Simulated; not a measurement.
**ZnS: the gap under strain, fitted and tested**

Plane-wave DFT, PBE, scalar-relativistic PAW potentials, cutoff 420 eV, no spin-orbit coupling; no spin polarisation. ZnS in space group F-43m. Uniaxial strain along a; b, c and atoms relaxed (conventional cell); Kohn–Sham gaps sought over the whole zone.

```csv
strain (%),space group,gap (eV)
-3.0,Imm2,1.930
-2.0,Imm2,?
-1.0,Imm2,1.992
+0.0,F-43m,2.018
+1.0,Imm2,1.972
+2.0,Imm2,1.928
+3.0,Imm2,1.884
```

Q: Fit the given gaps and predict the missing one.

A: Next to zero the slopes are +26 meV per % on the compressed side and -46 on the stretched side. The slope drops at zero, where the strain lowers the symmetry and can split a degenerate edge, with another member setting the gap on each side, so only the side of the missing row is fitted, by a line: E_g = 2.019 +0.0296 ε eV (ε in %; scatter 2 meV). At -2.0 % this gives 1.960 eV; the run gave 1.966 eV, 6 meV away. The fit holds.

Cost: about 16 core-minutes for the runs cited.